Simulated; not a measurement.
## AlRu: the effect of functional

AlRu:

```xyz
2
Lattice="2.9305 0.0000 0.0000 0.0000 2.9305 0.0000 0.0000 0.0000 2.9305" Properties=species:S:1:pos:R:3 pbc="T T T"
Ru    1.4653    1.4653    1.4653
Al    0.0000    0.0000    0.0000
```

The cell isn't the ideal one: volume scaled by 0.94.

Alike in all runs:

```yaml
Program: an electronic-structure code
Task: single point
Potentials_or_basis: all-electron LAPW, scalar-relativistic
Cutoff: 253 eV (chosen from the basis error)
Basis_error_allowed: 0.001 eV/atom
k_mesh: 9 × 9 × 9
Occupations: fermi-dirac, width 0.05 eV
Spin: no spin polarisation
```

Task: One run gave: pressure 5.7 GPa. Which functional did it use?
A. PBEsol
B. LDA
C. r2SCAN

Result: B.

```tsv
functional	pressure (GPa)
LDA	5.7
PBEsol	11.2
r2SCAN	13.1
```

Runs at the PBE level aren't shown here.

Run times: 3 timed runs behind this (inputs of 2 atoms) took 14 to 21 s of wall time each, on one thread of Intel Xeon at 2.5 GHz (Skylake/Cascade Lake). The hosts were shared with other jobs. The program was a development build.
